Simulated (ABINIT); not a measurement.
# SrAlGe (P-6m2) in ABINIT: reference runs

Aim: a first look at SrAlGe with PBE, on the cell as given and on a disturbed one.

Everything below comes from runs of ABINIT 10.8.3 (patched build). Logs are shortened: lines on timing, memory, paths and dates and some standing lists are left out, and cuts for length are marked. The log counts tension as positive stress, the text compression.

**1. The structure**

Symmetry: P-6m2, No. 187, hexagonal system. The conventional cell has a = 4.297 Å, b = 4.297 Å, c = 4.779 Å, α = 90.00°, β = 90.00°, γ = 120.00°. Around Sr (site symmetry -6m2) lie 6 Ge at 3.44 Å and 6 Al at 3.44 Å. Ge (site symmetry -6m2) has 3 Al at 2.48 Å as nearest neighbours. Al (site symmetry -6m2) has 3 Ge at 2.48 Å as nearest neighbours.

The cell comes from a database or a generator and needn't be the stable form of this composition.

**2. Single point, PBE**

Contents of run.abi:

```
# Pseudopotentials
pp_dirpath "./"
pseudos "Sr.GGA_PBE-JTH.xml, Ge.GGA_PBE-JTH.xml, Al.GGA_PBE-JTH.xml"

# Structure
structure "poscar:POSCAR"
natom 3

# Plane-wave basis
ecut 22.0
pawecutdg 44.0

# k points
kptopt 1
ngkpt 7 7 6
nshiftk 1
shiftk 0.0 0.0 0.0

# Exchange and correlation
ixc 11

# Bands and occupations
nband 18
occopt 3
tsmear 0.05 eV

# SCF cycle
nstep 100
tolvrs 1.0e-9

# Output
iomode 3
prtwf 0
prteig 0
prtebands 0
enunit 2
prtden 1
prtvha 1
prtvclmb 1
prtpot 1
```

Contents of POSCAR:

```
SrAlGe
1.0
    4.2965194819      0.0000000000      0.0000000000
   -2.1482597410      3.7208950192      0.0000000000
    0.0000000000      0.0000000000      4.7790221900
Sr Ge Al
1 1 1
Direct
    0.0000000000      0.0000000000      0.0000000000  Sr
    0.3333333333      0.6666666667      0.5000000000  Ge
    0.6666666667      0.3333333333      0.5000000000  Al
```

Potentials or basis: JTH PAW PBE v2.0.

Run with:

```bash
$ abinit run.abi > log 2>&1
```

run.abo:

```text
.Version 10.8.3 of ABINIT
 Symmetries : space group P-6 m 2 (#187); Bravais hP (primitive hexag.)
================================================================================
 Values of the parameters that define the memory need of the present run
     intxc =       0    ionmov =       0      iscf =      17    lmnmax =      18
     lnmax =       6     mgfft =      40  mpssoang =       3    mqgrid =    3001
     natom =       3  nloc_mem =       2    nspden =       1   nspinor =       1
    nsppol =       1      nsym =      12    n1xccc =       1    ntypat =       3
    occopt =       3   xclevel =       2
       mpw =        2569          nfft =       51840          nkpt =          32
 PAW method is used; the additional fine FFT grid is defined by:
   mgfftf=        54    nfftf =    135000
================================================================================
================================================================================

--------------------------------------------------------------------------------
------------- Echo of variables that govern the present computation ------------
--------------------------------------------------------------------------------
 -outvars: echo values of preprocessed input variables --------
            acell      1.0000000000E+00  1.0000000000E+00  1.0000000000E+00 Bohr
              amu      8.76200000E+01  7.26100000E+01  2.69815390E+01
             ecut      2.20000000E+01 Hartree
           enunit           2
              ixc          11
         kptrlatt        7    0    0      0    7    0      0    0    6
          kptrlen      5.41862585E+01
            natom           3
            nband          18
            ngfft          36      36      40
          ngfftdg          50      50      54
             nkpt          32
            nstep         100
             nsym          12
           ntypat           3
           occopt           3
        pawecutdg      4.40000000E+01 Hartree
         pawxcdev           0
        prtebands           0
           prteig           0
           prtpot           1
         prtvclmb           1
           prtvha           1
            prtwf           0
            rprim      8.1192451154E+00  0.0000000000E+00  0.0000000000E+00
                      -4.0596225578E+00  7.0314725295E+00  0.0000000000E+00
                       0.0000000000E+00  0.0000000000E+00  9.0310430887E+00
          spgroup         187
           tolvrs      1.00000000E-09
           tsmear      1.83746611E-03 Hartree
            typat      1  2  3
           useylm           1
           xangst      0.0000000000E+00  0.0000000000E+00  0.0000000000E+00
                      -3.3333374152E-11  2.4805966795E+00  2.3895110950E+00
                       2.1482597409E+00  1.2402983397E+00  2.3895110950E+00
            xcart      0.0000000000E+00  0.0000000000E+00  0.0000000000E+00
                      -6.2990947999E-11  4.6876483530E+00  4.5155215444E+00
                       4.0596225577E+00  2.3438241765E+00  4.5155215444E+00
             xred      0.0000000000E+00  0.0000000000E+00  0.0000000000E+00
                       3.3333333333E-01  6.6666666667E-01  5.0000000000E-01
                       6.6666666667E-01  3.3333333333E-01  5.0000000000E-01
            znucl       38.00000   32.00000   13.00000

================================================================================

 chkinp: Checking input parameters for consistency.

================================================================================
== DATASET  1 ==================================================================

--- !DatasetInfo
iteration_state: {dtset: 1, }
dimensions: {natom: 3, nkpt: 32, mband: 18, nsppol: 1, nspinor: 1, nspden: 1, mpw: 2569, }
cutoff_energies: {ecut:  22.0, pawecutdg:  44.0, }
electrons: {nelect:   2.70000000E+01, charge:   0.00000000E+00, occopt:   3.00000000E+00, tsmear:   1.83746611E-03, }
meta: {optdriver: 0, ionmov: 0, optcell: 0, iscf: 17, paral_kgb: 0, }
...

 Exchange-correlation functional for the present dataset will be:
  GGA: Perdew-Burke-Ernzerhof functional - ixc=11
  J.P.Perdew, K.Burke, M.Ernzerhof, PRL 77, 3865 (1996)

 Real(R)+Recip(G) space primitive vectors, cartesian coordinates (Bohr,Bohr^-1):
 R(1)=  8.1192451  0.0000000  0.0000000  G(1)=  0.1231642  0.0711089  0.0000000
 R(2)= -4.0596226  7.0314725  0.0000000  G(2)=  0.0000000  0.1422177  0.0000000
 R(3)=  0.0000000  0.0000000  9.0310431  G(3)=  0.0000000  0.0000000  0.1107292
 Unit cell volume ucvol=  5.1558450E+02 bohr^3
 Angles (23,13,12)=  9.00000000E+01  9.00000000E+01  1.20000000E+02 degrees

 Coarse grid specifications (used for wave-functions):

 getcut: wavevector=  0.0000  0.0000  0.0000  ngfft=  36  36  40
         ecut(hartree)=     22.000   => boxcut(ratio)=   2.09771

 Fine grid specifications (used for densities):

[... 79 lines left out ...]
xred      :
- [  0.0000E+00,   0.0000E+00,   0.0000E+00, Sr]
- [  3.3333E-01,   6.6667E-01,   5.0000E-01, Ge]
- [  6.6667E-01,   3.3333E-01,   5.0000E-01, Al]
cartesian_forces: # hartree/bohr
- [ -1.24364020E-29,  -2.22584961E-28,  -0.00000000E+00, ]
- [ -1.24364020E-29,   4.28416214E-28,  -0.00000000E+00, ]
- [  2.48728039E-29,  -2.05831254E-28,  -0.00000000E+00, ]
force_length_stats: {min:   2.07328632E-28, max:   4.28596683E-28, mean:   2.86285811E-28, }
...

 Integrated electronic density in atomic spheres:
 ------------------------------------------------
 Atom  Sphere_radius  Integrated_density
    1        2.20670          7.29720773
    2        2.30477         12.38874189
    3        1.90363          0.75496523

================================================================================

 ----iterations are completed or convergence reached----

 Mean square residual over all n,k,spin=   11.566E-07; max=  21.513E-05
 reduced coordinates (array xred) for    3 atoms
       0.000000000000      0.000000000000      0.000000000000
       0.333333333333      0.666666666667      0.500000000000
       0.666666666667      0.333333333333      0.500000000000
 rms dE/dt=  1.5312E-27; max dE/dt=  2.6926E-28; dE/dt below (all hartree)
    1       0.000000000000      0.000000000000      0.000000000000
    2       0.000000000000     -0.000000000000      0.000000000000
    3      -0.000000000000      0.000000000000      0.000000000000

 cartesian coordinates (angstrom) at end:
    1      0.00000000000000     0.00000000000000     0.00000000000000
    2     -0.00000000003333     2.48059667946667     2.38951109500000
    3      2.14825974093333     1.24029833973333     2.38951109500000

 cartesian forces (hartree/bohr) at end:
    1     -0.00000000000000    -0.00000000000000    -0.00000000000000
    2     -0.00000000000000     0.00000000000000    -0.00000000000000
    3      0.00000000000000    -0.00000000000000    -0.00000000000000
 frms,max,avg= 1.7523920E-28 4.2841621E-28   0.000E+00  0.000E+00  0.000E+00 h/b

 cartesian forces (eV/Angstrom) at end:
    1     -0.00000000000000    -0.00000000000000    -0.00000000000000
    2     -0.00000000000000     0.00000000000000    -0.00000000000000
    3      0.00000000000000    -0.00000000000000    -0.00000000000000
 frms,max,avg= 9.0111622E-27 2.2030048E-26   0.000E+00  0.000E+00  0.000E+00 e/A
 length scales=  1.000000000000  1.000000000000  1.000000000000 bohr
              =  0.529177210544  0.529177210544  0.529177210544 angstroms
 Fermi (or HOMO) energy (hartree) =   0.23891   Average Vxc (hartree)=  -0.33816
 Eigenvalues (hartree) for nkpt=  32  k points:
 kpt#   1, nband= 18, wtk=  0.00340, kpt=  0.0000  0.0000  0.0000 (reduced coord)
  -1.06456   -0.65493   -0.65493   -0.65391   -0.65363   -0.65363   -0.40681   -0.40137
  -0.40137   -0.13970    0.17446    0.18999    0.18999    0.21470    0.25849    0.33627
   0.33627    0.39162
      occupation numbers for kpt#   1
   2.00000    2.00000    2.00000    2.00000    2.00000    2.00000    2.00000    2.00000
   2.00000    2.00000    2.00000    2.00000    2.00000    2.00000    0.00005    0.00000
   0.00000    0.00000
 prteigrs : prtvol=0 or 1, do not print more k-points.

 Fermi (or HOMO) energy (eV) =   6.50119   Average Vxc (eV)=  -9.20170
 Eigenvalues (   eV  ) for nkpt=  32  k points:
 kpt#   1, nband= 18, wtk=  0.00340, kpt=  0.0000  0.0000  0.0000 (reduced coord)
 -28.96825  -17.82164  -17.82164  -17.79383  -17.78622  -17.78622  -11.06977  -10.92194
 -10.92194   -3.80149    4.74724    5.16995    5.16995    5.84215    7.03387    9.15038
   9.15038   10.65639
 prteigrs : prtvol=0 or 1, do not print more k-points.

--- !EnergyTerms
iteration_state     : {dtset: 1, }
comment             : Components of total free energy in Hartree
kinetic             :  1.67160858781257E+01
hartree             :  3.14890151892663E+01
xc                  : -1.02473299591493E+01
Ewald energy        : -7.10264357975025E+01
psp_core            :  2.09106712052367E+00
local_psp           : -9.99274459112622E+01
PAW spherical_terms :  2.12629484686991E+00
internal            : -1.28778748633128E+02
'-kT*entropy'       : -3.19982441520184E-04
total_energy        : -1.28779068615570E+02
total_energy_eV     : -3.50425697649596E+03
...

--- !EnergyTermsDC
iteration_state     : {dtset: 1, }
comment             : '"Double-counting" decomposition of free energy'
band_energy         : -1.03389168513808E+01
Ewald energy        : -7.10264357975025E+01
psp_core            :  2.09106712052367E+00
xc_dc               : -3.08953850722551E+01
PAW spherical_terms : -1.86090790901073E+01
internal            : -1.28778749690722E+02
'-kT*entropy'       : -3.19982441520184E-04
total_energy_dc     : -1.28779069673163E+02
total_energy_dc_eV  : -3.50425700527455E+03
...

--- !EnergyTermsWithPAWCore
iteration_state     : {dtset: 1, }
comment             : 'Components of total free energy, including PAW core contributions'
Total energy        : -5.52142478710905E+03
Total energy DC     : -5.52142478816665E+03
Total energy (eV)   : -1.50245622510158E+05
Total energy DC (eV): -1.50245622538936E+05
...

 Cartesian components of stress tensor (hartree/bohr^3)
  sigma(1 1)= -2.99251045E-05  sigma(3 2)=  0.00000000E+00
  sigma(2 2)= -2.99251045E-05  sigma(3 1)=  0.00000000E+00
  sigma(3 3)=  2.67746548E-06  sigma(2 1)=  5.40969433E-14

-Cartesian components of stress tensor (GPa)         [Pressure=  5.6069E-01 GPa]
- sigma(1 1)= -8.80426971E-01  sigma(3 2)=  0.00000000E+00
- sigma(2 2)= -8.80426972E-01  sigma(3 1)=  0.00000000E+00
- sigma(3 3)=  7.87737542E-02  sigma(2 1)=  1.59158702E-09

== END DATASET(S) ==============================================================
================================================================================

 -outvars: echo values of variables after computation  --------
            acell      1.0000000000E+00  1.0000000000E+00  1.0000000000E+00 Bohr
           etotal     -1.2877906967E+02
            fcart     -1.2436401960E-29 -2.2258496060E-28 -0.0000000000E+00
                      -1.2436401960E-29  4.2841621449E-28 -0.0000000000E+00
                       2.4872803920E-29 -2.0583125389E-28 -0.0000000000E+00
            rprim      8.1192451154E+00  0.0000000000E+00  0.0000000000E+00
                      -4.0596225578E+00  7.0314725295E+00  0.0000000000E+00
                       0.0000000000E+00  0.0000000000E+00  9.0310430887E+00
           strten     -2.9925104504E-05 -2.9925104547E-05  2.6774654840E-06
                       0.0000000000E+00  0.0000000000E+00  5.4096943281E-14
           xangst      0.0000000000E+00  0.0000000000E+00  0.0000000000E+00
                      -3.3333374152E-11  2.4805966795E+00  2.3895110950E+00
                       2.1482597409E+00  1.2402983397E+00  2.3895110950E+00
             xred      0.0000000000E+00  0.0000000000E+00  0.0000000000E+00
                       3.3333333333E-01  6.6666666667E-01  5.0000000000E-01
                       6.6666666667E-01  3.3333333333E-01  5.0000000000E-01
 Calculation completed.
```

It took 55 s on 1 thread of Arm Neoverse V1, shared host; peak memory 0.17 GiB.

What came out:

| Property | Result |
| --- | --- |
| Free energy | -3504.2570 eV |
| Pressure | 0.6 GPa |
| Band gap on the k mesh | none (metal or under the smearing width) |
| Valence electrons inside the program's atomic spheres | Sr 7.30; Ge 12.39; Al 0.76 |

Levels at points of the mesh, in eV from the Fermi level:
| k point | band 10 | band 11 | band 12 | band 13 | band 14 | band 15 | band 16 | band 17 |
| --- | --- | --- | --- | --- | --- | --- | --- | --- |
| (0.00, 0.00, 0.00) | -10.30 | -1.75 | -1.33 | -1.33 | -0.66 | 0.53 | 2.65 | 2.65 |
| (0.00, 0.00, 0.50) | -9.81 | -4.20 | -0.99 | -0.99 | 0.67 | 1.46 | 1.46 | 2.61 |

**3. Single point, PBE (atoms moved at random, drawn with an rms of 0.05 Å)**

run.abi, as its differences from that of step 2:

```diff
@@ -5,4 +5,18 @@
 # Structure
-structure "poscar:POSCAR"
+acell 8.1192451099 8.11924511 9.0310430826
+rprim
+     1.0000000000     0.0000000000     0.0000000000
+    -0.5000000000     0.8660254038     0.0000000000
+     0.0000000000     0.0000000000     1.0000000000
+ntypat 3
+znucl 38 32 13
 natom 3
+typat 1 2 3
+xred
+     0.0009660000    -0.0063250000    -0.0004660000
+     0.3300690000     0.6704560000     0.5072920000
+     0.6532380000     0.3187000000     0.5000870000
+chkprim 0
+chksymtnons 0
+tolsym 1.0e-6
 
@@ -33,2 +47,3 @@
 prtwf 0
+prtden 0
 prteig 0
@@ -36,5 +51 @@
 enunit 2
-prtden 1
-prtvha 1
-prtvclmb 1
-prtpot 1
```

Potentials or basis: JTH PAW PBE v2.0.

Run with:

```bash
$ abinit run.abi > log 2>&1
```

It took 4 min on 1 thread of Arm Neoverse V1, shared host; peak memory 0.32 GiB.

It converged, with:

| Quantity | Value |
| --- | --- |
| Free energy | -3504.2317 eV |
| Pressure | 0.7 GPa |
| Largest force | 0.679 eV/Å |
| Band gap on the k mesh | none (metal or under the smearing width) |
| Valence electrons inside the program's atomic spheres | Sr 7.30; Ge 12.39; Al 0.76 |

Forces in eV/Å, atoms in the order of the input:
```
Sr  -0.116 -0.007  0.068
Ge   0.018 -0.665 -0.034
Al   0.099  0.671 -0.034
```

Stress tensor (GPa, compression positive):
```
-0.02  0.09 -0.02
 0.09  2.14 -0.03
-0.02 -0.03 -0.05
```

Levels at points of the mesh, in eV from the Fermi level:
| k point | band 10 | band 11 | band 12 | band 13 | band 14 | band 15 | band 16 | band 17 | band 18 |
| --- | --- | --- | --- | --- | --- | --- | --- | --- | --- |
| (0.00, 0.00, 0.00) | -10.31 | -1.76 | -1.48 | -1.18 | -0.66 | 0.53 | 2.47 | 2.83 | 4.11 |
| (0.00, 0.00, 0.50) | -9.81 | -4.20 | -1.14 | -0.84 | 0.67 | 1.35 | 1.57 | 2.58 | 2.62 |
